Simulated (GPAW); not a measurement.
# Hf (P6_3/mmc) in GPAW: notebook

The runs below take Hf through relaxation of cell and atoms, with PBEsol.

Program: GPAW 26.7.0. These are calculated values, not measurements. Logs are shortened: lines on timing, memory, paths and dates and some standing lists are left out, and cuts for length are marked. The log counts tension as positive stress, the text compression.

## (1) The structure

The structure is hexagonal, space group P6_3/mmc (No. 194). The conventional cell has a = 3.197 Å, b = 3.197 Å, c = 5.058 Å, α = 90.00°, β = 90.00°, γ = 120.00°. Around Hf (site symmetry -6m2) lie 12 Hf at 3.13 to 3.20 Å.

## (2) Relaxation of cell and atoms, PBEsol, target pressure 20 GPa, at which the enthalpy is minimised

The input, run.py:

```python
from ase import Atoms
from ase.filters import FrechetCellFilter
from ase.io import write
from ase.optimize import BFGS
from ase.units import GPa
from gpaw import GPAW, PW, setup_paths

setup_paths.insert(0, '.')

atoms = Atoms(['Hf', 'Hf'],
              cell=[[3.1967, 0.0, 0.0],
                    [-1.59835, 2.7684234083, 0.0],
                    [0.0, 0.0, 5.0578]],
              scaled_positions=[[0.6666666667, 0.3333333333, 0.75],
                                [0.3333333333, 0.6666666667, 0.25]],
              pbc=True)

calc = GPAW(mode=PW(600),
            xc='PBEsol',
            kpts={'size': (7, 7, 4), 'gamma': True},
            occupations={'name': 'fermi-dirac', 'width': 0.05},
            nbands=24,
            convergence={'density': 1e-05, 'forces': 0.0001},
            maxiter=150,
            txt='gpaw.txt')
atoms.calc = calc
opt = BFGS(FrechetCellFilter(atoms, scalar_pressure=20 * GPa), trajectory='relax.traj', logfile='-')
done = opt.run(fmax=0.02, steps=60)
calc.write('gs.gpw')
write('result.traj', atoms)
print('Converged:', done)
print('Cell:', atoms.cell.cellpar().round(4))
print('Volume:', round(atoms.get_volume(), 4))
print(atoms.get_scaled_positions().round(5))
```

Potentials or basis: PAW data sets generated in the run's folder for this functional, pw.

Launch:

```bash
$ gpaw-setup -f PBEsol Hf
$ OMP_NUM_THREADS=1 python run.py
```

gpaw.txt:

```text
__  _  _
 | _ |_)|_||  |
 |__||  | ||/\| - 26.7.0

Input parameters:
  mode=PW(ecut=600.0),
  convergence={'density': 1e-05, 'forces': 0.0001},
  kpts=MonkhorstPack(size=(7, 7, 4), gamma=True),
  maxiter=150,
  nbands=24,
  occupations=Occupations(name='fermi-dirac', width=0.05),
  xc=XC(name='PBEsol')

Diagonalizing LCAO Hamiltonian
Converting LCAO to pw mode

           Hf

        Hf

Atoms  # Å, Bohr magnetons
|   | symbol |         x |        y |        z |    initial magnetic moments |
|---|--------|-----------|----------|----------|-----------------------------|
| 0 |     Hf |  1.598350 | 0.922808 | 3.793350 | ( 0.0000,  0.0000,  0.0000) |
| 1 |     Hf | -0.000000 | 1.845616 | 1.264450 | ( 0.0000,  0.0000,  0.0000) |
[... 185 lines left out ...]
|         16 |        12.424 |     0.000 |
|         17 |        12.424 |     0.000 |
|        ... |               |           |
|         23 |        27.439 |     0.000 |

No gap
No difference between direct/indirect transitions

Stress tensor  # eV/Ang^3
|        x |         y |        z |
|----------|-----------|----------|
| 0.022123 | -0.000000 | 0.000000 |
| 0.000000 |  0.022123 | 0.000000 |
| 0.000000 |  0.000000 | 0.014793 |

Forces  # eV/Ang
|        x |        y |        z |
|----------|----------|----------|
| -0.00000 |  0.00000 |  0.00000 |  # Hf   0
|  0.00000 | -0.00000 | -0.00000 |  # Hf   1

Interpolating wave functions to new cell
[... 360 lines left out ...]
SCF iterations
|iter     | |      energy | eigst |  dens |force |
|---------|-|-------------|-------|-------|------|
|iter:   1| |  -16.219528 | +0.08 |       |      |
|iter:   2| |  -16.144920 | -2.63 | -1.32 |      |
|iter:   3| |  -15.779620 | -1.53 | -1.36 |      |
|iter:   4| |  -15.793522 | -3.07 | -2.22 |      |
|iter:   5| |  -15.800399 | -4.37 | -2.56 |      |
|iter:   6| |  -15.800411c| -6.51 | -3.88 |      |
|iter:   7| |  -15.800412c| -8.44c| -4.34 |      |
|iter:   8| |  -15.800412c| -7.94c| -4.97 |      |
|iter:   9| |  -15.800412c| -9.11c| -6.09c|      |
|iter:  10| |  -15.800412c| -9.68c| -6.15c|-3.85 |
|iter:  11| |  -15.800412c|-10.45c| -6.78c|-5.08c|

Converged in 11 steps
Energy contributions relative to reference atoms: (reference = -819524.750635)

Energy contributions:
  Kinetic:          38.639701
  Coulomb:         -32.382490
  Zero:             -1.005891
  External:          0.000000
  Xc:              -21.042889
  Entropy:          -0.017688
  Spinorbit:         0.000000
  ----------------------------
  Free energy:     -15.809256
  Extrapolated:    -15.800412
[... 31 lines left out ...]
Stress tensor  # eV/Ang^3
|         x |         y |         z |
|-----------|-----------|-----------|
| -0.132983 |  0.000000 | -0.000000 |
|  0.000000 | -0.132983 |  0.000000 |
|  0.000000 |  0.000000 | -0.130490 |

Forces  # eV/Ang
|       x |        y |        z |
|---------|----------|----------|
| 0.00000 | -0.00000 | -0.00000 |  # Hf   0
| 0.00000 |  0.00000 |  0.00000 |  # Hf   1

Interpolating wave functions to new cell

           Hf

        Hf

Atoms  # Å, Bohr magnetons
|   | symbol |         x |        y |        z |    initial magnetic moments |
|---|--------|-----------|----------|----------|-----------------------------|
| 0 |     Hf |  1.510134 | 0.871876 | 3.595539 | ( 0.0000,  0.0000,  0.0000) |
| 1 |     Hf | -0.000000 | 1.743753 | 1.198513 | ( 0.0000,  0.0000,  0.0000) |

Unit cell  # Å
| periodic |         x |        y |         z |  lengths |     angles |
|----------|-----------|----------|-----------|----------|------------|
|      yes |  3.020268 | 0.000000 |  0.000000 | 3.020268 |  90.000000 |
|      yes | -1.510134 | 2.615629 | -0.000000 | 3.020268 |  90.000000 |
|      yes | -0.000000 | 0.000000 |  4.794053 | 4.794053 | 120.000000 |

Number of symmetries: 12
Symmetry operations  # r_c * U_cc + t_c -> r_c
|    | kind |            matrix            |
|----|------|------------------------------|
|  0 |  σ   |  1, 1, 0,  0,-1, 0,  0, 0, 1 |
|  1 |  S6  |  1, 1, 0, -1, 0, 0,  0, 0,-1 |
|  2 |  E   |  1, 0, 0,  0, 1, 0,  0, 0, 1 |
|  3 |  C2  |  1, 0, 0, -1,-1, 0,  0, 0,-1 |
|  4 |  C2  |  0, 1, 0,  1, 0, 0,  0, 0,-1 |
|  5 |  C3  |  0, 1, 0, -1,-1, 0,  0, 0, 1 |
|  6 |  S6  |  0,-1, 0,  1, 1, 0,  0, 0,-1 |
|  7 |  σ   |  0,-1, 0, -1, 0, 0,  0, 0, 1 |
|  8 |  σ   | -1, 0, 0,  1, 1, 0,  0, 0, 1 |
|  9 |  i   | -1, 0, 0,  0,-1, 0,  0, 0,-1 |
| 10 |  C3  | -1,-1, 0,  1, 0, 0,  0, 0, 1 |
| 11 |  C2  | -1,-1, 0,  0, 1, 0,  0, 0,-1 |
[... 185 lines left out ...]
Atoms  # Å, Bohr magnetons
|   | symbol |         x |        y |        z |    initial magnetic moments |
|---|--------|-----------|----------|----------|-----------------------------|
| 0 |     Hf |  1.510109 | 0.871862 | 3.594593 | ( 0.0000,  0.0000,  0.0000) |
| 1 |     Hf | -0.000000 | 1.743724 | 1.198198 | ( 0.0000,  0.0000,  0.0000) |

Unit cell  # Å
| periodic |         x |         y |        z |  lengths |     angles |
|----------|-----------|-----------|----------|----------|------------|
|      yes |  3.020218 | -0.000000 | 0.000000 | 3.020218 |  90.000000 |
|      yes | -1.510109 |  2.615585 | 0.000000 | 3.020218 |  90.000000 |
|      yes | -0.000000 |  0.000000 | 4.792791 | 4.792791 | 120.000000 |

Number of symmetries: 12
Symmetry operations  # r_c * U_cc + t_c -> r_c
|    | kind |            matrix            |
|----|------|------------------------------|
|  0 |  σ   |  1, 1, 0,  0,-1, 0,  0, 0, 1 |
|  1 |  S6  |  1, 1, 0, -1, 0, 0,  0, 0,-1 |
|  2 |  E   |  1, 0, 0,  0, 1, 0,  0, 0, 1 |
|  3 |  C2  |  1, 0, 0, -1,-1, 0,  0, 0,-1 |
|  4 |  C2  |  0, 1, 0,  1, 0, 0,  0, 0,-1 |
|  5 |  C3  |  0, 1, 0, -1,-1, 0,  0, 0, 1 |
|  6 |  S6  |  0,-1, 0,  1, 1, 0,  0, 0,-1 |
|  7 |  σ   |  0,-1, 0, -1, 0, 0,  0, 0, 1 |
|  8 |  σ   | -1, 0, 0,  1, 1, 0,  0, 0, 1 |
|  9 |  i   | -1, 0, 0,  0,-1, 0,  0, 0,-1 |
| 10 |  C3  | -1,-1, 0,  1, 0, 0,  0, 0, 1 |
| 11 |  C2  | -1,-1, 0,  0, 1, 0,  0, 0,-1 |
[... 102 lines left out ...]
convergence criteria:
- Maximum integral of absolute [dens]ity change: 1e-05 electrons / valence electron
- Maximum change in the atomic [forces] across last 2 cycles: 0.0001 eV/Ang OR
Maximum error relative to the maximum force is below inf
- Maximum [total energy] change in last 3 cyles: 0.0005 eV / valence electron
- Maximum integral of absolute [eigenst]ate change: 4e-08 eV^2 / valence electron
maximum number of iterations: 150

SCF iterations
|iter     | |      energy | eigst |  dens |force |
|---------|-|-------------|-------|-------|------|
|iter:   1| |  -15.832691 | -4.42 |       |      |
|iter:   2| |  -15.832691 | -7.41c| -3.75 |      |
|iter:   3| |  -15.832693c| -6.54 | -3.79 |      |
|iter:   4| |  -15.832693c| -8.20c| -4.62 |      |
|iter:   5| |  -15.832694c| -8.19c| -5.02c|      |
|iter:   6| |  -15.832694c| -9.55c| -6.05c|-4.53c|

Converged in 6 steps
Energy contributions relative to reference atoms: (reference = -819524.750635)

Energy contributions:
  Kinetic:          37.456889
  Coulomb:         -31.464948
  Zero:             -1.005586
  External:          0.000000
  Xc:              -20.810280
  Entropy:          -0.017538
  Spinorbit:         0.000000
  ----------------------------
  Free energy:     -15.841462
  Extrapolated:    -15.832694
[... 50 lines left out ...]
Atoms  # Å, Bohr magnetons
|   | symbol |         x |        y |        z |    initial magnetic moments |
|---|--------|-----------|----------|----------|-----------------------------|
| 0 |     Hf |  1.510461 | 0.872065 | 3.591017 | ( 0.0000,  0.0000,  0.0000) |
| 1 |     Hf | -0.000000 | 1.744130 | 1.197004 | ( 0.0000,  0.0000,  0.0000) |

Unit cell  # Å
| periodic |         x |        y |         z |  lengths |     angles |
|----------|-----------|----------|-----------|----------|------------|
|      yes |  3.020922 | 0.000000 | -0.000000 | 3.020922 |  90.000000 |
|      yes | -1.510461 | 2.616196 |  0.000000 | 3.020922 |  90.000000 |
|      yes | -0.000000 | 0.000000 |  4.788021 | 4.788021 | 120.000000 |

Number of symmetries: 12
Symmetry operations  # r_c * U_cc + t_c -> r_c
|    | kind |            matrix            |
|----|------|------------------------------|
|  0 |  σ   |  1, 1, 0,  0,-1, 0,  0, 0, 1 |
|  1 |  S6  |  1, 1, 0, -1, 0, 0,  0, 0,-1 |
|  2 |  E   |  1, 0, 0,  0, 1, 0,  0, 0, 1 |
|  3 |  C2  |  1, 0, 0, -1,-1, 0,  0, 0,-1 |
|  4 |  C2  |  0, 1, 0,  1, 0, 0,  0, 0,-1 |
|  5 |  C3  |  0, 1, 0, -1,-1, 0,  0, 0, 1 |
|  6 |  S6  |  0,-1, 0,  1, 1, 0,  0, 0,-1 |
|  7 |  σ   |  0,-1, 0, -1, 0, 0,  0, 0, 1 |
|  8 |  σ   | -1, 0, 0,  1, 1, 0,  0, 0, 1 |
|  9 |  i   | -1, 0, 0,  0,-1, 0,  0, 0,-1 |
| 10 |  C3  | -1,-1, 0,  1, 0, 0,  0, 0, 1 |
| 11 |  C2  | -1,-1, 0,  0, 1, 0,  0, 0,-1 |
[... 110 lines left out ...]
SCF iterations
|iter     | |      energy | eigst |  dens |force |
|---------|-|-------------|-------|-------|------|
|iter:   1| |  -15.830252 | -3.27 |       |      |
|iter:   2| |  -15.830249 | -6.17 | -3.20 |      |
|iter:   3| |  -15.830244c| -5.66 | -3.23 |      |
|iter:   4| |  -15.830248c| -7.39 | -4.09 |      |
|iter:   5| |  -15.830248c| -7.56c| -4.55 |      |
|iter:   6| |  -15.830248c| -8.43c| -5.57c|      |
|iter:   7| |  -15.830248c| -9.14c| -5.94c|-3.75 |
|iter:   8| |  -15.830248c| -9.76c| -6.25c|-4.39c|

Converged in 8 steps
Energy contributions relative to reference atoms: (reference = -819524.750635)

Energy contributions:
  Kinetic:          37.545029
  Coulomb:         -31.531660
  Zero:             -1.005734
  External:          0.000000
  Xc:              -20.829133
  Entropy:          -0.017501
  Spinorbit:         0.000000
  ----------------------------
  Free energy:     -15.838998
  Extrapolated:    -15.830248
[... 38 lines left out ...]
Forces  # eV/Ang
|        x |        y |        z |
|----------|----------|----------|
|  0.00000 | -0.00000 | -0.00001 |  # Hf   0
| -0.00000 |  0.00000 |  0.00001 |  # Hf   1

# Writing to gs.gpw (mode='')
```

Wall time 60 s (1 thread of Intel Xeon Platinum 8488C (Sapphire Rapids), shared host); peak memory 0.24 GiB.

Results:

| Item | Value |
| --- | --- |
| Free energy | -15.8390 eV |
| Relaxed volume | 18.92 Å³/atom |
| Relaxed cell | a = 3.021 Å, b = 3.021 Å, c = 4.788 Å, α = 90.00°, β = 90.00°, γ = 120.00° |
| Space group after relaxing (to 0.05 Å) | P6_3/mmc (No. 194) |
| Energy change on relaxing (the enthalpy is what falls) | +156.1 meV/atom |
| Ionic steps | 6 |
| Pressure after relaxing | 20.1 GPa |
| Band gap on the k mesh | none (metal or under the smearing width) |

Stress tensor (GPa, compression positive):
```
20.12  0.00  0.00
 0.00 20.12  0.00
 0.00  0.00 19.99
```

The path:
```csv
step,energy change (eV),largest force (eV/Å),pressure (GPa),volume (Å³)
1,0.0000,0.0000,-3.15,44.76
2,0.0154,0.0000,5.07,41.76
3,0.3420,0.0000,21.17,37.61
4,0.3083,0.0000,19.94,37.87
5,0.3097,0.0000,19.99,37.86
6,0.3121,0.0000,20.08,37.84
```

Final structure:
```xyz
2
Lattice="3.0209 0.0000 0.0000 -1.5105 2.6162 0.0000 0.0000 0.0000 4.7880" Properties=species:S:1:pos:R:3 pbc="T T T"
Hf    1.5105    0.8721    3.5910
Hf    0.0000    1.7441    1.1970
```

Levels at points of the mesh, in eV from the Fermi level:
| k point | band 8 | band 9 | band 10 | band 11 | band 12 | band 13 | band 14 | band 15 | band 16 | band 17 |
| --- | --- | --- | --- | --- | --- | --- | --- | --- | --- | --- |
| (0.00, 0.00, 0.00) | -29.68 | -7.98 | -4.35 | 1.08 | 1.08 | 1.27 | 1.41 | 2.10 | 2.10 | 2.89 |
| (0.00, 0.00, 0.50) | -29.79 | -5.70 | -5.70 | 0.00 | 0.00 | 0.96 | 0.96 | 0.96 | 0.96 | 5.57 |

Caveat: the real-space grid changes only in steps as the cell moves; the volume moved by over 15 % at a fixed basis, so the end points are rough.

## (3) Relaxation of cell and atoms, PBEsol, target pressure 30 GPa, at which the enthalpy is minimised

Changes to run.py since step 2:

```diff
@@ -26,3 +26,3 @@
 atoms.calc = calc
-opt = BFGS(FrechetCellFilter(atoms, scalar_pressure=20 * GPa), trajectory='relax.traj', logfile='-')
+opt = BFGS(FrechetCellFilter(atoms, scalar_pressure=30 * GPa), trajectory='relax.traj', logfile='-')
 done = opt.run(fmax=0.02, steps=60)
```

Potentials or basis: PAW data sets generated in the run's folder for this functional, pw.

Launch:

```bash
$ gpaw-setup -f PBEsol Hf
$ OMP_NUM_THREADS=1 python run.py
```

It took 65 s on 1 thread of Intel Xeon Platinum 8488C (Sapphire Rapids), shared host; peak memory 0.21 GiB.

The run converged. Its results:

- Free energy: -15.5368 eV
- Relaxed volume: 17.95 Å³/atom
- Relaxed cell: a = 2.969 Å, b = 2.969 Å, c = 4.702 Å, α = 90.00°, β = 90.00°, γ = 120.00°
- Space group after relaxing (to 0.05 Å): P6_3/mmc (No. 194)
- Energy change on relaxing (the enthalpy is what falls): +307.4 meV/atom
- Ionic steps: 6
- Pressure after relaxing: 30.1 GPa
- Band gap on the k mesh: none (metal or under the smearing width)

Stress tensor (GPa, compression positive):
```
30.16  0.00  0.00
 0.00 30.16  0.00
 0.00  0.00 29.97
```

Step by step:
| step | energy change (eV) | largest force (eV/Å) | pressure (GPa) | volume (Å³) |
| --- | --- | --- | --- | --- |
| 1 | 0.0000 | 0.0000 | -3.15 | 44.76 |
| 2 | 0.0705 | 0.0000 | 9.16 | 40.53 |
| 3 | 0.6822 | 0.0000 | 32.08 | 35.55 |
| 4 | 0.6090 | 0.0000 | 29.91 | 35.93 |
| 5 | 0.6116 | 0.0000 | 29.99 | 35.92 |
| 6 | 0.6149 | 0.0000 | 30.10 | 35.90 |

Final structure:
```xyz
2
Lattice="2.9691 0.0000 0.0000 -1.4846 2.5714 0.0000 0.0000 0.0000 4.7020" Properties=species:S:1:pos:R:3 pbc="T T T"
Hf    1.4846    0.8571    3.5265
Hf    0.0000    1.7142    1.1755
```

Levels at points of the mesh, in eV from the Fermi level:
| k point | band 9 | band 10 | band 11 | band 12 | band 13 | band 14 | band 15 | band 16 |
| --- | --- | --- | --- | --- | --- | --- | --- | --- |
| (0.00, 0.00, 0.00) | -8.11 | -4.54 | 1.07 | 1.07 | 1.44 | 1.59 | 2.16 | 2.16 |
| (0.00, 0.00, 0.50) | -5.73 | -5.73 | 0.00 | 0.00 | 0.94 | 0.94 | 0.94 | 0.94 |

Caveat: the real-space grid changes only in steps as the cell moves; the volume moved by over 15 % at a fixed basis, so the end points are rough.
